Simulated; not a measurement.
## Structure relaxation of Ga2HgTe4

The calculation used DFT PBE, scalar-relativistic, plane waves, PAW. Cutoff 420 eV, Γ-centred k mesh, Gaussian smearing, no spin polarisation in the final step.

The start is a database structure of Ga2HgTe4, space group I-4 (No. 82).

```xyz
7
Lattice="-3.1016 3.1016 5.9590 3.1016 -3.1016 5.9590 3.1016 3.1016 -5.9590" Properties=species:S:1:pos:R:3 pbc="T T T"
Ga    0.0000    0.0000    5.9590
Ga    3.1016    0.0000    2.9795
Hg    0.0000    0.0000    0.0000
Te   -1.3974    1.5244    4.3166
Te    1.5244    1.3974    7.6013
Te    1.5772    1.7042    1.6424
Te    4.4990    1.5772   -1.6424
```

Steps on the 6×6×6 mesh (7 atoms). 4 of 6 steps are shown, and the free energy counts from the last. Trial steps that were taken back and renewals of the plane-wave basis can be among the rows.

```
step  ΔF (meV/atom) V (Å³/atom) P (GPa) largest force component (eV/Å)
   1            4.7        32.76     1.35                           0.138
   2            2.6        33.98    -0.70                           0.126
   3            0.3        33.88    -0.11                           0.023
   6            0.0        33.69     0.00                           0.004
```

A final relaxation ran on a 6×6×6 mesh. The relaxed crystal, I-4 (No. 82):

Space group I-4 (No. 82). a = 6.267 Å, b = 6.267 Å, c = 12.010 Å, α = 90.00°, β = 90.00°, γ = 90.00°
```json
{"atom": "Ga", "site": "2b", "symmetry": "-4..", "x": "0.5000", "y": "0.5000", "z": "0.0000"}
{"atom": "Ga", "site": "2d", "symmetry": "-4..", "x": "0.5000", "y": "0.0000", "z": "0.2500"}
{"atom": "Hg", "site": "2a", "symmetry": "-4..", "x": "0.0000", "y": "0.0000", "z": "0.0000"}
{"atom": "Te", "site": "8g", "symmetry": "1", "x": "0.7759", "y": "0.2472", "z": "0.3614"}
```

```json
{"Volume per atom": "33.69 Å³", "Density": "5.99 g/cm³", "Energy over the elements": "-0.304 eV/atom", "Gap on the 6×6×6 mesh": "0.67 eV"}
```

The zero of energy is the elements' standard structures at the same level; no fitted shifts are applied.

The final run used a 6×6×6 mesh on its 7-atom cell and 0.02 eV smearing. Spin–orbit coupling is left out.

A structure relaxed within its symmetry needn't be a true minimum.

Cost: 2 runs of about 7.1 core-minutes in all, on Arm Neoverse V1 (shared hosts).